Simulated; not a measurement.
# Quadrupolar parameters in Na2TiO3

The cell is a computed structure from the Materials Project (it need not be an observed phase).

Space group C2/c (No. 15); a = 5.3052, b = 9.1938, c = 10.8426 Å, β = 99.64°.

| site | Wyckoff | site symmetry | x | y | z |
| --- | --- | --- | --- | --- | --- |
| Na1 | 8f | 1 | 0.2357 | 0.0790 | 0.4995 |
| Na2 | 4c | -1 | 0.2500 | 0.2500 | 0.0000 |
| Na3 | 4e | 2 | 0.5000 | 0.4159 | 0.2500 |
| Ti9 | 4e | 2 | 0.5000 | 0.2491 | 0.7500 |
| Ti10 | 4e | 2 | 0.5000 | 0.0830 | 0.2500 |
| O13 | 8f | 1 | 0.1530 | 0.1030 | 0.1469 |
| O14 | 8f | 1 | 0.4112 | 0.0846 | 0.8523 |
| O15 | 8f | 1 | 0.3463 | 0.2274 | 0.3519 |

One atom of each set is listed; the run and its k-mesh use a cell of 24 atoms with edges of 5.31, 5.31, 10.84 Å.

Level of theory: DFT, r2SCAN, plane waves and PAW, scalar-relativistic, 500 eV cutoff, Γ-centred 5×5×2 k-points, Fermi–Dirac smearing 0.02 eV.

C_Q = eQV_zz/h, which is 24.18 MHz for Q = 1 b and V_zz = 10²¹ V/m²; η = (V_xx − V_yy)/V_zz. ν_Q = 3|C_Q|/[2I(2I − 1)].

Na-23: I = 3/2, Q = 104.0 mb; ⁴⁷Ti: I = 5/2, Q = 302.0 mb; ¹⁷O: I = 5/2, Q = -25.58 mb. Nuclear quadrupole moments: year-2017 set (Pyykkö).

Task: What field gradients does the calculation give at each kind of site?

Result: 

```json
{"site": "Na1", "atoms": "4", "first shell": "6 O at 2.25–2.49 Å", "C_Q (MHz)": "-3.89", "η": "0.52", "ν_Q (MHz)": "1.95"}
{"site": "Na2", "atoms": "2", "first shell": "6 O at 2.21–2.46 Å", "C_Q (MHz)": "-5.91", "η": "0.23", "ν_Q (MHz)": "2.95"}
{"site": "Na3", "atoms": "2", "first shell": "6 O at 2.27–2.28 Å", "C_Q (MHz)": "2.43", "η": "0.01", "ν_Q (MHz)": "1.21"}
{"site": "Ti9", "atoms": "2", "first shell": "6 O at 1.98–2.02 Å", "C_Q (MHz)": "5.74", "η": "0.03", "ν_Q (MHz)": "0.861"}
{"site": "Ti10", "atoms": "2", "first shell": "6 O at 1.99–2.00 Å", "C_Q (MHz)": "5.05", "η": "0.16", "ν_Q (MHz)": "0.758"}
{"site": "O13", "atoms": "4", "first shell": "2 Ti at 2.00–2.02 Å, 4 Na at 2.21–2.40 Å", "C_Q (MHz)": "0.791", "η": "0.07", "ν_Q (MHz)": "0.119"}
{"site": "O14", "atoms": "4", "first shell": "2 Ti at 1.98–2.00 Å, 4 Na at 2.25–2.48 Å", "C_Q (MHz)": "0.739", "η": "0.20", "ν_Q (MHz)": "0.111"}
{"site": "O15", "atoms": "4", "first shell": "2 Ti at 1.99 Å, 4 Na at 2.25–2.49 Å", "C_Q (MHz)": "0.742", "η": "0.15", "ν_Q (MHz)": "0.111"}
```

Cost: the run behind this (24 atoms in its input) took 1.7 min on one thread of Arm Neoverse V1. Launch command: `dft run input.yaml --threads 1 --pin off --max-ram 2560MiB --backend cpu --events-out ev --progress --plain --runs-dir out`. The host was shared, so the time is rough. The program was a development build.
